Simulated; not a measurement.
**Structures of Bi$_{2}$Te$_{2}$S: which is lowest?**

Plane-wave DFT with scalar-relativistic PAW potentials, cutoff 420 eV, Γ-centred meshes chosen by cell and gap, Gaussian smearing with energies taken to zero width. Every cell was relaxed (cell and atoms) in a run of its own, within the symmetry of its start. Functional: PBE.

Relaxed structures (starts from databases or built by putting these elements on another compound's sites):
A. R3m, 5 atoms in the computed cell, a = 4.314 Å, c = 31.260 Å; sites (symmetry × multiplicity) Bi 3m × 3 + 3m × 3, Te 3m × 3 + 3m × 3, S 3m × 3; start: database
B. R-3m, 5 atoms in the computed cell, a = 4.296 Å, c = 31.881 Å; sites (symmetry × multiplicity) Bi 3m × 6, Te 3m × 6, S -3m × 3; start: database

Question: Rank them by energy. Could pressure change the order?

Answer:
```tsv
structure	group	E − E(lowest) (meV/atom)	V (Å³/atom)	gap on mesh (eV)
B	R-3m	0.0	33.97	0.62
A	R3m	49	33.59	1.03
```

B is lowest, 49 meV/atom under A. The two lowest differ in volume by under 3 %, too little for a first-order estimate of what pressure does to that pair (other pairs aren't weighed here); with rigid cells even 3 % in favour of the higher one would need about 8 GPa. Other structures may lie lower than all of these, and vibrations aren't counted.

Spin-orbit coupling is left out, which matters for the bands of heavy elements. For Tl, Pb and Bi spin-orbit coupling shifts energies too.

Of two timed runs behind this (PBE cell relaxation; inputs of 5 atoms), the shorter took 3.5 min of wall time and the longer 4.4 min, on one thread of Arm Neoverse V1 or Intel Xeon Platinum 8488C (Sapphire Rapids). Launch command: `dft run input.yaml --threads 1 --pin off --max-ram 2560MiB --backend cpu --events-out ev --progress --plain --runs-dir out`. The hosts were shared, so the times are rough. The program was a development build.
